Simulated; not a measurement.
# Cu3Ge (P-6m2): further runs

Runs on Cu3Ge. Level: PBEsol. Tasks: relaxation of cell and atoms.

Everything below comes from runs of the program. Logs are shortened: lines on timing, memory, paths and dates and some standing lists are left out, and cuts for length are marked.

### 1 Starting point

The structure is hexagonal, space group P-6m2 (No. 187). The conventional cell has a = 2.728 Å, b = 2.728 Å, c = 8.269 Å, α = 90.00°, β = 90.00°, γ = 120.00°. Ge (site symmetry -6m2) is surrounded by 6 Cu at 2.65 Å and 6 Ge at 2.73 Å. Cu (site symmetry 3m) is surrounded by 9 Cu at 2.55 to 2.73 Å and 3 Ge at 2.65 Å. Cu (site symmetry -6m2) has 12 Cu at 2.55 to 2.73 Å as nearest neighbours.

The cell comes from a database or a generator and needn't be the stable form of this composition.

### 2 Relaxation of cell and atoms, PBEsol, target pressure 10 GPa, at which the enthalpy is minimised

The input, input.yaml:

```yaml
crystal:
  lattice:
    - [2.7283738311, 0.0, 0.0]
    - [-1.3641869156, 2.3628410488, 0.0]
    - [0.0, 0.0, 8.269485]
  atoms:
    - { symbol: Ge, position: [0.0, 0.0, 0.0] }
    - { symbol: Cu, position: [0.6666666667, 0.3333333333, 0.257692] }
    - { symbol: Cu, position: [0.6666666667, 0.3333333333, 0.742308] }
    - { symbol: Cu, position: [0.0, 0.0, 0.5] }
hamiltonian:
  xc: pbesol
  pseudopotentials: { kind: paw }
kpoints:
  mp_grid: { grid: [11, 11, 4] }
scf:
  occupations: { method: fermi_dirac, width: 0.05 }
output:
  forces: true
  stress: true
  eigenvalues: true
relax:
  f_tol: 0.01
  max_steps: 40
  cell: { stress_tol: 0.05, p_target: 10.0 }
```

Potentials or basis: built-in PAW.

Launch:

```sh
$ dft run input.yaml --threads 2 --pin off --max-ram 5632MiB --backend cpu --events-out ev --progress --plain --runs-dir out
```

Log:

```text
Warning: RAYON_NUM_THREADS=2 ignored (pool sized by the plan → 2); use --threads N
Engine: dft, aarch64-unknown-linux-gnu
Pseudopotentials: kind: paw
Pseudopotential: Ge, paw, valence charge 14, recommended cutoff 420 eV (normal), Ge.paw
Pseudopotential: Cu, paw, valence charge 19, recommended cutoff 420 eV (normal), Cu.paw
Functional definition: PBEsol
  exchange = pbesol_x
  correlation = pbesol_c
Crystal: 4 atoms, lattice volume = 53.311 Å³
Basis set: ecut = 420 eV, 1041 PW (Γ), exchange–correlation on 40×40×120 points (8 copies of the dense FFT grid, shifted against one another)
Bands: 43, of which v1, the nominal top of the filled ones, is band 36 counted from 1 (35 counted from 0)
Symmetry: 12 space group operations
Space group: P-6m2 (ITA 187), of the structure as read, at distance tolerance 3.8e-5 Å
k-points: 48 of 484 (time reversal used)
Non-local potential: Ge, projectors of the file, l = 0: 2, l = 1: 2, l = 2: 3, l = 3: 1
Non-local potential: Cu, projectors of the file, l = 0: 3, l = 1: 2, l = 2: 3, l = 3: 1
PAW form: soft (Blöchl's): semilocal exchange-correlation on the pseudo side does not see the compensation charge
PAW frozen core: Ge, regenerated for the run's functional, and the local potential with it (the file was generated under x = pbe(κ = 0.804, μ = 0.2195149727645171), c = pbe(β = 0.06672455060314922))
PAW frozen core: Cu, regenerated for the run's functional, and the local potential with it (the file was generated under x = pbe(κ = 0.804, μ = 0.2195149727645171), c = pbe(β = 0.06672455060314922))
PAW one-centre angular grid: Ge, 590 points (default); XC on 64 Gauss nodes
PAW one-centre angular grid: Cu, 590 points (default); XC on 64 Gauss nodes
Initial density: superposition of atomic densities (neutral atoms: chi_scale 0, normalization atom), corrected by the library's trained network
Initial wavefunctions: pseudopotential atomic-orbital guess
Functional: x = pbesol(κ = 0.804, μ = 0.12345679012345678), c = pbesol(β = 0.046)
SCF iter   1: F=—  HF=-24019.285825 eV  |F-HF|=—  |Δ(HF+E_count)|=         —  Δρ=1.44e-2  dr2=6.32e-2  ethr=1.77e-3  ⟨swp⟩=5.7  Hψ=6778  notcnv=0  defer=19
preconditioner: auto → Kerker (q_TF=auto, 2.862 Å⁻¹)  [metal: Δε(μ)=0.065 eV  Ē_g=13.909 eV  σ=0.050 eV  W_gap=0.31  n_scr=24 (ndim 8)  ℏωp=34.9 eV  f_vac=0.000  D(μ)=1.06/eV (n_scr^D=4)]
SCF iter   2: F=—  HF=-24019.273632 eV  |F-HF|=—  |Δ(HF+E_count)|=   1.22e-2  Δρ=1.56e-3  dr2=2.01e-3  ethr=8.90e-5  ⟨swp⟩=2.0  Hψ=3451  notcnv=0  defer=103
SCF iter   3: F=—  HF=-24019.273101 eV  |F-HF|=—  |Δ(HF+E_count)|=   5.31e-4  Δρ=1.62e-3  dr2=1.73e-3  ethr=2.83e-6  ⟨swp⟩=2.1  Hψ=2698  notcnv=0  defer=103
SCF iter   4: F=—  HF=-24019.272783 eV  |F-HF|=—  |Δ(HF+E_count)|=   3.18e-4  Δρ=2.30e-4  dr2=1.67e-4  ethr=2.44e-6  ⟨swp⟩=1.3  Hψ=2099  notcnv=0  defer=103
SCF iter   5: F=—  HF=-24019.272791 eV  |F-HF|=—  |Δ(HF+E_count)|=   8.35e-6  Δρ=2.50e-4  dr2=2.87e-5  ethr=2.35e-7  ⟨swp⟩=2.1  Hψ=2510  notcnv=0  defer=103
SCF iter   6: F=—  HF=-24019.272781 eV  |F-HF|=—  |Δ(HF+E_count)|=   1.03e-5  Δρ=9.83e-5  dr2=1.13e-5  ethr=4.04e-8  ⟨swp⟩=2.0  Hψ=3085  notcnv=0  defer=103
SCF iter   7: F=—  HF=-24019.272781 eV  |F-HF|=—  |Δ(HF+E_count)|=   3.38e-7  Δρ=2.21e-5  dr2=1.53e-6  ethr=1.59e-8  ⟨swp⟩=2.2  Hψ=2400  notcnv=0  defer=103
SCF iter   8: F=—  HF=-24019.272781 eV  |F-HF|=—  |Δ(HF+E_count)|=   1.46e-7  Δρ=1.30e-5  dr2=2.45e-7  ethr=2.15e-9  ⟨swp⟩=2.1  Hψ=3182  notcnv=0  defer=103
SCF iter   9: F=-24019.272781 eV  HF=-24019.272781 eV  |F-HF|=1.03e-7  |Δ(HF+E_count)|=   2.66e-8  Δρ=7.60e-6  dr2=5.88e-8  ethr=1.41e-10  ⟨swp⟩=7.8  Hψ=7742  notcnv=0
SCF 1 converged in 9 iterations: F = -24019.272781 eV  dr2 = 5.88e-8
relax step   1: F+E_penalty+E_count = -24019.27278078 eV  Δ(F+E_penalty+E_count) = +0.000e0 eV  max|allowed force component| = 3.364e-2 eV/Å  Δτ_max = 0.0000 Å  P = -5.585 GPa  Ω = 53.311 Å³  (9 SCF iters, dr2 threshold 1.00e-7 eV, accepted)
Crystal: 4 atoms, lattice volume = 48.395 Å³
Basis set: ecut = 420 eV, 981 PW (Γ), exchange–correlation on 40×40×120 points (8 copies of the dense FFT grid, shifted against one another)
Initial density: handed on by an earlier stage of this run
Initial wavefunctions: those handed on with the density
iter 1 solved again at ethr=5.21e-4 eV; its pass at ethr=3.10e-3 eV (dr2=3.70e-1 eV) is discarded
[... 74 lines left out ...]
SCF 7 converged in 6 iterations: F = -24019.225207 eV  dr2 = 1.87e-9
relax step   7: F+E_penalty+E_count = -24019.22520720 eV  Δ(F+E_penalty+E_count) = -8.671e-4 eV  max|allowed force component| = 2.533e-5 eV/Å  Δτ_max = 0.0005 Å  P = +10.000 GPa  Ω = 47.761 Å³  energy of the carried Pulay correction = -8.230e-6 eV  (6 SCF iters, dr2 threshold 8.81e-9 eV, accepted)
iter 1 solved again at ethr=1.32e-8 eV; its pass at ethr=3.10e-3 eV (dr2=9.41e-6 eV) is discarded
SCF iter   1: F=—  HF=-24019.225227 eV  |F-HF|=—  |Δ(HF+E_count)|=         —  Δρ=1.69e-6  dr2=1.94e-9  ethr=1.32e-8  ⟨swp⟩=3.0  Hψ=12966  notcnv=0
SCF iter   2: F=—  HF=-24019.225215 eV  |F-HF|=—  |Δ(HF+E_count)|=   1.27e-5  Δρ=7.69e-7  dr2=1.22e-9  ethr=2.73e-12  ⟨swp⟩=2.6  Hψ=4078  notcnv=0
SCF iter   3: F=—  HF=-24019.225215 eV  |F-HF|=—  |Δ(HF+E_count)|=  8.37e-11  Δρ=4.71e-7  dr2=5.64e-10  ethr=1.72e-12  ⟨swp⟩=1.0  Hψ=2064  notcnv=0
SCF iter   4: F=—  HF=-24019.225215 eV  |F-HF|=—  |Δ(HF+E_count)|=  6.18e-11  Δρ=5.20e-7  dr2=2.35e-10  ethr=1.00e-12  ⟨swp⟩=1.9  Hψ=2279  notcnv=0
iter 5 did not close the SCF: its close was put off for the readings that it lacked (scf_convergence_deferred on its scf_iter line)
SCF iter   5: F=-24019.225215 eV  HF=-24019.225215 eV  |F-HF|=4.00e-11  |Δ(HF+E_count)|=  2.55e-11  Δρ=1.12e-7  dr2=3.78e-11  ethr=1.00e-12  ⟨swp⟩=1.0  Hψ=2064  notcnv=0
SCF iter   6: F=-24019.225215 eV  HF=-24019.225215 eV  |F-HF|=0.00e0  |Δ(HF+E_count)|=  7.28e-12  Δρ=9.58e-8  dr2=3.17e-12  ethr=1.00e-12  ⟨swp⟩=3.0  Hψ=6876  notcnv=0
SCF 8 converged in 6 iterations: F = -24019.225215 eV  dr2 = 3.17e-12
relax step   8: F+E_penalty+E_count = -24019.22521470 eV  Δ(F+E_penalty+E_count) = -7.506e-6 eV  max|allowed force component| = 2.195e-5 eV/Å  Δτ_max = 0.0000 Å  P = +10.000 GPa  Ω = 47.761 Å³  stress off target by 4.61e-4 GPa  SCF on the basis re-selected at this cell (its energy is not comparable with the rows above)  (6 SCF iters)
basis re-selected at this cell: Δ(F+E_penalty+E_count) = -7.506e-6 eV, ΔP = -0.000 GPa vs the last step (what re-selecting the basis moved, of the pressure what is left beyond the Pulay correction that the steps carried, after the strain that the cell walked since its last selection, with what the two solves' SCF thresholds leave and, on support functions, any second-order correction that the steps lacked; it is no measure of the basis error at this ecutwfc). This SCF's stress stands 4.61e-4 GPa from its target on what of the cell is left free (relax.cell.stress_tol is 5.00e-2 GPa) and its largest allowed force component is 2.20e-5 eV/Å (relax.f_tol is 1.00e-2 eV/Å): within both
SCF converged after 6 iterations
Free energy (F): -24019.225215 eV
Harris-Foulkes:  -24019.225215 eV  (|F-HF|=0.00e0)
Internal energy: -24019.215375 eV  (E = F + TS)
E sigma→0 (E₀):  -24019.220295 eV
Entropy (-TS):   -0.009839 eV (-2.460 meV/atom)
Fermi energy:    17.283671 eV
--- Per-component energies (eV) ---
  E_band       = -1091.546632
  E_kinetic    = 1017.870126
  E_local      = -14517.657929  (includes V_loc(G=0)·N_el)
  E_nonlocal   = 1597.568408
  E_hartree    = 6444.633530
  E_xc         = -345.396677
  E_vxc        = -415.273043  (∫ρ·V_xc dr)
  E_paw        = -6859.190113  (= ΣΔE_a)
  E_vpaw       = -1663.322623  (= ΣTr[D̂ρ^β])
  E_aug_tail   = 0.001104  (compensation charges beyond the density's cutoff)
  E_ewald      = -11358.580369
  E_core_change = 1.536543  (= ΣΔE_core)
  E_smearing   = -0.009839  (= −TS)
  E_closure    = -0.000000  (closes the sum)
  Σ components = -24019.225215   (vs F -24019.225215, Δ=0.00e0)
--- Forces (eV/Å), atoms counted from 1 ---
  atom   1  Ge    -0.00000000     0.00000000     0.00000000
  atom   2  Cu     0.00000000    -0.00000000    -0.00002195
  atom   3  Cu     0.00000000    -0.00000000     0.00002195
  atom   4  Cu    -0.00000000     0.00000000     0.00000000
  max |Σ_I F_I| component: 8.79e-17 eV/Å
--- Stress (GPa, compression-positive) ---
       10.000461       0.000000       0.000000
        0.000000      10.000461       0.000000
        0.000000       0.000000       9.999660
  P = ⅓ Tr σ = 10.0002 GPa (100.002 kbar)
--- Band table (eV; the first three rows and the last of 48) ---
  k-point 0: bands = ["-95.3281", "-95.3280", "-94.9056", "-52.9386", "-52.9330", "-52.7876", "-52.7876", "-52.7873", "-52.7873", "-52.4464", "-52.3904", "-52.3904", "-7.7504", "-7.7504", "-7.7245", "-7.5348", "-7.5348", "2.8713", "8.6448", "8.8315", "12.1239", "13.1810", "13.9476", "13.9476", "14.0301", "14.0301", "14.2201", "14.2201", "14.3599", "14.5127", "14.5127", "14.9785", "14.9785", "15.2227", "15.4367", "15.4367", "19.1129", "28.9380", "29.2434", "29.2434", "29.2866", "33.5930", "33.5930"]
  k-point 1: bands = ["-95.3281", "-95.3280", "-94.9057", "-52.9387", "-52.9330", "-52.7876", "-52.7876", "-52.7873", "-52.7873", "-52.4464", "-52.3904", "-52.3904", "-7.7504", "-7.7504", "-7.7245", "-7.5348", "-7.5348", "2.8788", "8.0082", "9.8172", "11.9016", "13.0942", "13.9439", "13.9439", "14.0375", "14.0375", "14.2214", "14.2214", "14.3590", "14.5025", "14.5025", "14.7050", "14.9849", "14.9849", "15.4356", "15.4356", "20.2160", "26.0145", "29.2443", "29.2443", "32.4284", "33.6085", "33.6085"]
  k-point 2: bands = ["-95.3281", "-95.3280", "-94.9057", "-52.9387", "-52.9329", "-52.7876", "-52.7876", "-52.7873", "-52.7873", "-52.4464", "-52.3904", "-52.3904", "-7.7504", "-7.7504", "-7.7245", "-7.5348", "-7.5348", "2.8864", "7.7531", "10.8960", "11.1718", "12.9947", "13.9405", "13.9405", "14.0446", "14.0446", "14.2227", "14.2227", "14.3250", "14.3868", "14.4923", "14.4923", "14.9911", "14.9911", "15.4346", "15.4346", "21.7530", "24.0001", "29.2452", "29.2452", "33.6244", "33.6244", "34.3099"]
  k-point 47: bands = ["-95.3214", "-95.3213", "-94.8992", "-52.9274", "-52.9251", "-52.8356", "-52.8340", "-52.8234", "-52.8230", "-52.4416", "-52.4350", "-52.4244", "-7.7005", "-7.6603", "-7.6277", "-7.6110", "-7.5307", "10.6540", "11.6042", "12.7492", "12.8156", "12.9403", "13.1417", "13.1768", "13.3643", "13.7058", "13.7363", "13.9989", "14.7555", "14.8822", "15.0687", "15.4456", "15.5004", "15.6472", "16.5038", "18.2771", "19.1970", "20.9636", "21.5768", "21.8245", "22.9521", "23.2322", "24.8439"]
--- Relaxed structure (6 steps of the walk, 6 accepted, 2 SCFs on fresh bases) ---
  F+E_penalty+E_count = -24019.22521470 eV   max|allowed force component| = 2.195e-5 eV/Å   (the final SCF, on the basis selected at the relaxed cell)
  cell:  # Å, volume = 47.7615 Å³
    - [2.6343215638032005, 2.7872333711539715e-11, 0.0]
    - [-1.3171607819257387, 2.281389395976784, 0.0]
    - [0.0, 0.0, 7.947111930050866]
  atoms:
    - { symbol: Ge, position: [-2.7755575615628914e-17, 1.7456564010499984e-33, 1.3110879002567928e-20] }
    - { symbol: Cu, position: [0.6666666666666667, 0.3333333333333333, 0.25611784799780335] }
    - { symbol: Cu, position: [0.6666666666666667, 0.3333333333333333, 0.7438821520021967] }
    - { symbol: Cu, position: [-2.775557561562892e-17, -9.169734676107317e-34, 0.49999999999999994] }
```

It took 44 s on 2 threads of Arm Neoverse V2, shared host; peak memory 0.39 GiB.

Results:

| Quantity | Value |
| --- | --- |
| Free energy | -24019.2252 eV |
| Relaxed volume | 11.94 Å³/atom |
| Relaxed cell | a = 2.634 Å, b = 2.634 Å, c = 7.947 Å, α = 90.00°, β = 90.00°, γ = 120.00° |
| Space group after relaxing (to 0.05 Å) | P-6m2 (No. 187) |
| Energy change on relaxing (the enthalpy is what falls) | +11.9 meV/atom |
| Ionic steps | 8 |
| Pressure after relaxing | 10.0 GPa |
| Band gap on the k mesh | none (metal or under the smearing width) |

The path:
| step | energy change (eV) | largest force (eV/Å) | volume (Å³) |
| --- | --- | --- | --- |
| 1 | 0.0000 | 0.0336 | 53.31 |
| 2 | 0.0144 | 0.0812 | 48.40 |
| 3 | 0.0530 | 0.0119 | 47.63 |
| 4 | 0.0467 | 0.0103 | 47.72 |
| 5 | 0.0446 | 0.0040 | 47.75 |
| 6 | 0.0484 | 0.0043 | 47.75 |
| 7 | 0.0476 | 0.0000 | 47.76 |
| 8 | 0.0476 | 0.0000 | 47.76 |

Final structure:
```
Ge Cu
1.0
     2.63432    0.00000    0.00000
    -1.31716    2.28139    0.00000
     0.00000    0.00000    7.94711
Ge Cu
1 3
Direct
  0.00000 0.00000 0.00000
  0.66667 0.33333 0.25612
  0.66667 0.33333 0.74388
  0.00000 0.00000 0.50000
```

Caveat: the plane-wave basis is chosen anew once the cell has moved, so the energies of steps on either side of that aren't comparable; the PAW data sets come from PBE, with cores solved anew for the run's functional, which leaves a small shift of forces and pressure.

### 3 Relaxation of cell and atoms, PBEsol, target pressure 20 GPa, at which the enthalpy is minimised

Edit input.yaml of step 2 so:

```diff
@@ -24,2 +24,2 @@
   max_steps: 40
-  cell: { stress_tol: 0.05, p_target: 10.0 }
+  cell: { stress_tol: 0.05, p_target: 20.0 }
```

Potentials or basis: built-in PAW.

Launch:

```sh
$ dft run input.yaml --threads 2 --pin off --max-ram 5632MiB --backend cpu --events-out ev --progress --plain --runs-dir out
```

Wall time 49 s (2 threads of Arm Neoverse V2, shared host); peak memory 0.39 GiB.

Results (log left out):

```
Free energy                                            : -24019.0121 eV
Relaxed volume                                         : 11.36 Å³/atom
Relaxed cell                                           : a = 2.587 Å, b = 2.587 Å, c = 7.842 Å, α = 90.00°, β = 90.00°, γ = 120.00°
Space group after relaxing (to 0.05 Å)                 : P-6m2 (No. 187)
Energy change on relaxing (the enthalpy is what falls) : +65.2 meV/atom
Ionic steps                                            : 9
Pressure after relaxing                                : 20.0 GPa
Band gap on the k mesh                                 : none (metal or under the smearing width)
```

The path:
```tsv
step	energy change (eV)	largest force (eV/Å)	volume (Å³)
1	0.0000	0.0336	53.31
2	0.1434	0.0975	46.53
3	0.2975	0.0210	45.13
4	0.2580	0.0009	45.43
5	0.2554	0.0062	45.45
6	0.2560	0.0008	45.44
7	0.2619	0.0009	45.44
8	0.2607	0.0000	45.45
9	0.2607	0.0000	45.45
```

Final structure:
```
CELL_PARAMETERS angstrom
2.58690 0.00000 0.00000
-1.29345 2.24032 0.00000
0.00000 0.00000 7.84244
ATOMIC_POSITIONS crystal
Ge 0.00000 0.00000 0.00000
Cu 0.66667 0.33333 0.25561
Cu 0.66667 0.33333 0.74439
Cu 0.00000 0.00000 0.50000
```

Levels at points of the mesh, in eV from the Fermi level:
```tsv
k point	band 32	band 33	band 34	band 35	band 36	band 37	band 38	band 39	band 40	band 41
(0.00, 0.00, 0.00)	-2.44	-2.44	-2.29	-1.94	-1.94	1.87	11.93	12.19	12.59	12.59
(0.00, 0.00, -0.50)	-2.95	-2.43	-2.43	-1.94	-1.94	4.48	6.90	12.59	12.59	16.77
```

Caveat: the plane-wave basis is chosen anew once the cell has moved, so the energies of steps on either side of that aren't comparable; the PAW data sets come from PBE, with cores solved anew for the run's functional, which leaves a small shift of forces and pressure.

### 4 Relaxation of cell and atoms, PBEsol, target pressure 30 GPa, at which the enthalpy is minimised

Edit input.yaml of step 3 so:

```diff
@@ -21,2 +21,6 @@
   eigenvalues: true
+  write_density: true
+  write_potential: true
+  elf: true
+  volumetric_format: npy
 relax:
@@ -24,2 +28,2 @@
   max_steps: 40
-  cell: { stress_tol: 0.05, p_target: 20.0 }
+  cell: { stress_tol: 0.05, p_target: 30.0 }
```

Launch:

```sh
$ dft run input.yaml --threads 2 --pin off --max-ram 5632MiB --backend cpu --events-out ev --progress --plain --runs-dir out
```

Run time: 44 s. Hardware: 2 threads of Arm Neoverse V2, shared host; peak memory 0.39 GiB.

The run converged. Its results:

```
Free energy                                            : -24018.7300 eV
Relaxed volume                                         : 10.91 Å³/atom
Relaxed cell                                           : a = 2.549 Å, b = 2.549 Å, c = 7.756 Å, α = 90.00°, β = 90.00°, γ = 120.00°
Space group after relaxing (to 0.05 Å)                 : P-6m2 (No. 187)
Energy change on relaxing (the enthalpy is what falls) : +135.7 meV/atom
Ionic steps                                            : 7
Pressure after relaxing                                : 30.0 GPa
Band gap on the k mesh                                 : none (metal or under the smearing width)
```

The path:
| step | energy change (eV) | largest force (eV/Å) | volume (Å³) |
| --- | --- | --- | --- |
| 1 | 0.0000 | 0.0336 | 53.31 |
| 2 | 0.1614 | 0.0527 | 46.31 |
| 3 | 0.7418 | 0.0486 | 42.63 |
| 4 | 0.5180 | 0.0032 | 43.73 |
| 5 | 0.5348 | 0.0000 | 43.63 |
| 6 | 0.5354 | 0.0010 | 43.63 |
| 7 | 0.5428 | 0.0010 | 43.63 |

Final structure:
```yaml
crystal:
  lattice:
    - [2.54866, 0.00000, 0.00000]
    - [-1.27433, 2.20721, 0.00000]
    - [0.00000, 0.00000, 7.75600]
  atoms:
    - { symbol: Ge, position: [0.00000, 0.00000, 0.00000] }
    - { symbol: Cu, position: [0.66667, 0.33333, 0.25528] }
    - { symbol: Cu, position: [0.66667, 0.33333, 0.74472] }
    - { symbol: Cu, position: [0.00000, 0.00000, 0.50000] }
```

Levels at points of the mesh, in eV from the Fermi level:
```
            k point  band 32  band 33  band 34  band 35  band 36  band 37  band 38  band 39  band 40  band 41
 (0.00, 0.00, 0.00)    -2.56    -2.56    -2.49    -2.02    -2.02     1.89    12.16    12.35    13.11    13.11
(0.00, 0.00, -0.50)    -3.09    -2.55    -2.55    -2.02    -2.02     4.48     7.06    13.11    13.11    17.12
```

Caveat: the volume moved by over 15 %; the plane-wave basis is chosen anew once the cell has moved, so the energies of steps on either side of that aren't comparable; the PAW data sets come from PBE, with cores solved anew for the run's functional, which leaves a small shift of forces and pressure.

### 5 Summary

| cell | target pressure (GPa) | gap on the mesh (eV) | pressure (GPa) |
| --- | --- | --- | --- |
| relaxed to 10 GPa | 10 | none | 10.0 |
| relaxed to 20 GPa | 20 | none | 20.0 |
| relaxed to 30 GPa | 30 | none | 30.0 |

Alike in all rows: task relaxation of cell and atoms; level PBEsol; potentials or basis built-in PAW; no spin polarisation; k mesh 11 × 11 × 4; cutoff (eV) 420; smearing fermi-dirac 0.05 eV.

Caveats: the plane-wave basis is chosen anew once the cell has moved, so the energies of steps on either side of that aren't comparable; the PAW data sets come from PBE, with cores solved anew for the run's functional, which leaves a small shift of forces and pressure; the volume moved by over 15 % (some runs).

Absolute energies hang on the potentials; compare differences alone.
